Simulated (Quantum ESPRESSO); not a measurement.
Set up this calculation in Quantum ESPRESSO 7.5, as the native input.

| Property | Result |
| --- | --- |
| Task | single point |
| Functional | PBEsol |
| Potentials or basis | SSSP 1.3 efficiency PBE |
| Cutoff | 816 eV |
| Density cutoff | 5987 eV |
| k mesh | 8 × 8 × 5 |
| Occupations | fermi-dirac, width 0.05 eV |
| Spin | no spin polarisation |
| Hubbard terms | Pd d U = 8 eV |
| Hubbard projectors | atomic |
| Mixing beta | 0.3 |
| Most SCF iterations | 120 |
| SCF threshold | 6e-10 Ry |

Crystal: Te2Pd (Merenskyite).

```
Te Pd
1.0
     4.03650    0.00000    0.00000
    -2.01825    3.49571    0.00000
     0.00000    0.00000    5.12620
Te Pd
2 1
Direct
  0.66667 0.33333 0.75000
  0.33333 0.66667 0.25000
  0.00000 0.00000 0.00000
```

The input as run:

pw.in

```
&CONTROL
  calculation = 'scf'
  prefix = 'pwscf'
  outdir = './tmp'
  pseudo_dir = './pseudo'
  tprnfor = .true.
  tstress = .true.
  disk_io = 'nowf'
/
&SYSTEM
  ibrav = 0
  A = 4.0365
  nat = 3
  ntyp = 2
  ecutwfc = 60
  ecutrho = 440
  nbnd = 25
  input_dft = 'pbesol'
  occupations = 'smearing'
  smearing = 'fd'
  degauss = 0.00367493
/
&ELECTRONS
  conv_thr = 6d-10
  electron_maxstep = 120
  mixing_beta = 0.3
/
ATOMIC_SPECIES
Te   127.6000 Te_pbe_v1.uspp.F.UPF
Pd   106.4200 Pd_ONCV_PBE-1.0.oncvpsp.upf
CELL_PARAMETERS alat
   1.0000000000    0.0000000000    0.0000000000
  -0.5000000000    0.8660254038    0.0000000000
   0.0000000000    0.0000000000    1.2699616004
ATOMIC_POSITIONS alat
Te     0.5000000000    0.2886751346    0.9524712003
Te    -0.0000000001    0.5773502692    0.3174904001
Pd     0.0000000000    0.0000000000    0.0000000000
K_POINTS automatic
8 8 5 0 0 0
HUBBARD {atomic}
U Pd-4d 8.0
```

Potentials or basis: SSSP 1.3 efficiency PBE.

Launch:

```bash
$ OMP_NUM_THREADS=1 pw.x -in pw.in > pw.out
```

It gave:

- Pressure: 2.3 GPa
- Largest force: 0.849 eV/Å
- Band gap on the k mesh: none (metal or under the smearing width)

Caveat: the potentials were made for another functional, which shifts forces and pressure; the cell's inner coordinates are idealised or old, which leaves forces on the atoms; U without spin polarisation on a metal has little footing; the U is typed as a test and isn't derived for this compound.

Wall time 61 s on 1 thread of Arm Neoverse V2, on a shared host, peak memory 0.28 GiB.
